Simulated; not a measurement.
RbPH₂O₄: 87Rb nuclear quadrupole resonance

Cell: a computed structure from the Materials Project (it need not be an observed phase).

Space group I-42d (No. 122); a = 7.6300, c = 7.4806 Å.

| site | Wyckoff | site symmetry | x | y | z |
| --- | --- | --- | --- | --- | --- |
| Rb | 4b | -4.. | 0.0000 | 0.0000 | 0.5000 |
| H | 8d | .2. | 0.3651 | 0.2500 | 0.6250 |
| P | 4a | -4.. | 0.0000 | 0.0000 | 0.0000 |
| O | 16e | 1 | 0.8594 | 0.9082 | 0.1181 |

One atom of each set is listed; the run and its k-mesh use a cell of 16 atoms with edges of 6.56, 6.56, 6.56 Å.

All values are calculated (DFT, PBE, plane waves and PAW, scalar-relativistic, 420 eV cutoff, Γ-centred 4×4×4 k-points, Fermi–Dirac smearing 0.02 eV), not measured.

87Rb: I = 3/2, Q = 133.5 mb (year-2017 value). Static lattice, zero field.

Q: At which frequencies do the 87Rb NQR lines lie?

A: For I = 3/2 there is one line, ν = (|C_Q|/2)(1 + η²/3)^½.

| site | atoms | V_zz (10²¹ V/m²) | C_Q (MHz) | η | line frequencies (MHz) |
| --- | --- | --- | --- | --- | --- |
| Rb | 2 | -2.36 | -7.62 | 0.00 | 3.81 |

Q: And for 85Rb (I = 5/2, Q = 276.0 mb) on Rb?

A: C_Q scales with Q to -15.8 MHz, with lines at 2.36, 4.73 MHz.

An axis of threefold or higher order runs through Rb, so V_zz lies along it and η is zero.

Without spin–orbit coupling (the program notes it for Rb) the gradients can shift by some per cent, and by up to a factor of two, as the program warns.

The run took 22 s of wall time (22 s of CPU time) and 0.46 GiB at its peak, on 1 thread of Arm Neoverse V1 (aarch64; 8 cores open to the job, memory cap 2.5 GiB, no GPU), a shared host with a load of 0.6 a core.
